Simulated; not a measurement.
Write the native input for the program that does the following.

```
Task                : single point
Functional          : PBE
Potentials or basis : built-in PAW
Cutoff              : 420 eV (not typed: the program's choice for these potentials)
k mesh              : 8 × 8 × 8
Occupations         : fermi-dirac, width 0.05 eV
Spin                : no spin polarisation
```

InGaP2:

```
In Ga P
1.0
     2.02737    1.17050    6.63434
    -2.02737    1.17050    6.63434
     0.00000   -2.34101    6.63434
In Ga P
1 1 2
Direct
  0.49638 0.50616 0.49474
  0.01189 0.01292 0.96955
  0.38687 0.36804 0.36760
  0.87934 0.88857 0.87555
```

The cell comes from a database or a generator and needn't be the stable form of this composition.

The cell isn't the ideal one: atoms moved at random, drawn with an rms of 0.05 Å.

These files were run (other wordings do the same):

input.yaml

```yaml
crystal:
  lattice:
    - [2.0273717651, 1.1705036343, 6.6343427726]
    - [-2.0273717651, 1.1705036343, 6.6343427726]
    - [0.0, -2.3410072687, 6.6343427726]
  atoms:
    - { symbol: In, position: [0.496378, 0.506156, 0.494738] }
    - { symbol: Ga, position: [1.011894, 1.012916, 0.969553] }
    - { symbol: P, position: [0.386869, 0.368044, 0.367597] }
    - { symbol: P, position: [0.879342, 0.888567, 0.87555] }
hamiltonian:
  xc: pbe
  pseudopotentials: { kind: paw }
kpoints:
  mp_grid: { grid: [8, 8, 8] }
scf:
  occupations: { method: fermi_dirac, width: 0.05 }
output:
  forces: true
  stress: true
  eigenvalues: true
```

Potentials or basis: built-in PAW.

Launch:

```sh
$ dft run input.yaml --threads 2 --pin off --max-ram 5120MiB --backend cpu --events-out ev --progress --plain --runs-dir out
```

It gave:

The pressure is 0.5 GPa and the largest force is 1.115 eV/Å. The band gap on the k mesh is 0.52 eV, direct.

Caveat: spin-orbit coupling is left out, which moves the levels of the heavy elements.

It took 24 s on 2 threads of Intel(R) Xeon(R) Processor @ 2.70GHz (shared host), peak memory 0.72 GiB.
